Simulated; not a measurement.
## Li₂S: a vibration from a frozen displacement

Computed with DFT r2SCAN, scalar-relativistic, plane waves, PAW. The runs took a 500 eV cutoff, a Γ-centred 8×8×8 mesh and Gaussian smearing (0.05 eV). No spin polarisation. Energies are free energies at this smearing, counted from the undisturbed cell; pressure is positive in compression.

Zero of the scan (as given, not relaxed at this level; it stands at -0.4 GPa):

```xyz
3
Lattice="0.0000 2.8540 2.8540 2.8540 0.0000 2.8540 2.8540 2.8540 0.0000" Properties=species:S:1:pos:R:3 pbc="T T T"
Li    1.4270    1.4270    1.4270
Li    4.2810    4.2810    4.2810
S     0.0000    0.0000    0.0000
```

Every Li atom is moved by x along the Cartesian unit vector (-0.577, -0.577, -0.577); the cell and all other atoms stay fixed. The cell's volume is 46.49 Å³; the moved atoms weigh 13.880 u together and the others 32.060 u. Some rows repeat others by symmetry and weren't run.

```
  x (Å)  ΔE (meV/cell) total force on the moved atoms along the move (eV/Å) pressure (GPa)
-0.1000          19.26                                                0.3899         -0.1803
-0.0875          14.71                                                0.3391         -0.2272
-0.0750          10.78                                                0.2894         -0.2677
-0.0625           7.47                                                0.2402         -0.3019
-0.0500           4.77                                                0.1914         -0.3299
-0.0375           2.68                                                0.1432         -0.3517
-0.0250           1.19                                                0.0953         -0.3672
-0.0125           0.30                                                0.0475         -0.3765
 0.0000           0.00                                                0.0000         -0.3796
 0.0125           0.30                                               -0.0475         -0.3765
 0.0250           1.19                                               -0.0953         -0.3672
 0.0375           2.68                                               -0.1432         -0.3517
 0.0500           4.77                                               -0.1914         -0.3299
 0.0625           7.47                                               -0.2402         -0.3019
 0.0750          10.78                                               -0.2894         -0.2677
 0.0875          14.71                                               -0.3391         -0.2272
 0.1000          19.26                                               -0.3899         -0.1803
```

Task: What frequency belongs to this motion?

Result: The force constant is k = −dF/dx = 3.797 eV/Å², from the parabola through x = -0.0125, 0 and 0.0125. In every cell the moved atoms swing against the rest, so the mass is μ = m₁m₂/(m₁ + m₂) = 9.686 u, and ν̃ = 521.5 cm⁻¹ × √(|k|/μ) = 326 cm⁻¹. To first order in x, and within 1 %, the force on every atom lies along the move and, within each of the two groups, in proportion to the atom's mass, so this is itself a mode at the zone centre of this cell, taken without macroscopic field (the transverse frequency in a polar insulator).

Task: How far does the harmonic law reach?

Result: At x = -0.100 Å, kx²/2 = 18.98 meV against the computed 19.26 meV (+1.5 %): the well is still close to harmonic there.

Cost: 9 of the runs behind this (r2SCAN single point; inputs of 3 atoms) took 2.3 to 8.8 s of wall time each (median 6.5 s), on one thread of Arm Neoverse V2. Launch command: `dft run input.yaml --threads 1 --pin off --max-ram 2560MiB --backend cpu --events-out ev --progress --plain --runs-dir out`. The hosts were shared with other jobs. The program was a development build.
